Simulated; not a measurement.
# One structure, 3 elements: GeS, SnS, PbS

Plane-wave DFT with scalar-relativistic PAW potentials, cutoff 500 eV, Γ-centred meshes chosen by cell and gap, Gaussian smearing with energies taken to zero width. Every cell was relaxed (cell and atoms) in a run of its own, within the symmetry of its start. Functional: r2SCAN.

All members share space group Cmcm and the same sites; only the element on one set of sites changes (Ge, Sn, Pb). Members needn't be the stable form of their composition. Energies over the elements, where given, are against the elements' standard states in the same functional (H₂, N₂, O₂ and halogens uncorrected, Hg as a solid). The first member:

Space group Cmcm (No. 63). a = 3.872 Å, b = 11.089 Å, c = 3.866 Å, α = 90.00°, β = 90.00°, γ = 90.00°
| atom | site | symmetry | x | y | z |
| --- | --- | --- | --- | --- | --- |
| Ge | 4c | m2m | 0.0000 | 0.1387 | 0.7500 |
| S | 4c | m2m | 0.0000 | 0.3506 | 0.7500 |

**Question.** How do size, gap and binding change down the group?

**Answer.**
| compound | V (Å³/atom) | a (Å) | b (Å) | c (Å) | gap on mesh (eV) | energy over elements (eV/atom) |
| --- | --- | --- | --- | --- | --- | --- |
| GeS | 20.75 | 3.872 | 11.089 | 3.866 | 0.73 | -0.180 |
| SnS | 24.68 | 4.085 | 11.821 | 4.088 | 0.48 | -0.459 |
| PbS | 26.70 | 4.165 | 12.005 | 4.272 | 1.46 | -0.645 |

Over the series the volume grows at each step down the group; the gap has no steady trend; binding against the elements strengthens.

Spin-orbit coupling is left out, which matters for the bands of heavy elements. Each cell of GeS holds layers, and where no dispersion correction was added their binding is poorly described. For Tl, Pb and Bi spin-orbit coupling shifts energies too.

Time and hardware: 7 timed runs behind this took 4.8 s to 2.2 min of wall time each (median 41 s), on 1 to 10 threads of various Arm Neoverse and Intel Xeon processors (where recorded). Launch command of the longest: `dft run input.yaml --threads 1 --pin off --max-ram 2560MiB --backend cpu --events-out ev --progress --plain --runs-dir out`. Some hosts were shared, so the times are rough. The program was a development build.
